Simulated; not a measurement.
Input of a run:

input

```
crystal:
  lattice:
    - [5.0975180767, 0.0, 0.0]
    - [0.0, 5.0975180767, 0.0]
    - [0.0, 0.0, 5.0975180767]
  atoms:
    - { symbol: La, position: [0.5, 0.0, 0.5] }
    - { symbol: La, position: [0.0, 0.5, 0.5] }
    - { symbol: La, position: [0.5, 0.5, 0.0] }
    - { symbol: Al, position: [0.0, 0.0, 0.0] }
    - { symbol: "N", position: [0.5, 0.5, 0.5] }
hamiltonian:
  xc: pbe0
  pseudopotentials: { kind: paw }
kpoints:
  mp_grid: { grid: [4, 4, 4] }
scf:
  occupations: { method: fermi_dirac, width: 0.05 }
output:
  forces: true
  stress: true
  eigenvalues: true
```

Task: Estimate the pressure.

Result: 0.0 GPa.

Task: Predict the band gap on the k mesh.

Result: None (metal or under the smearing width).

Caveat: the magnetic or orbital state may not be the lowest; the PAW data sets come from PBE, with cores solved anew for the run's functional, which leaves a small shift of forces and pressure; the thresholds are loose for stress. The run has no spin-orbit coupling, so splittings on La are missing.

Timing: the PBE0 single point behind this (5 atoms in its input) took 28 s on one NVIDIA H100 GPU, with 2 threads of AMD EPYC 7R13 (Zen 3). The host was shared with other jobs. The program was a development build.
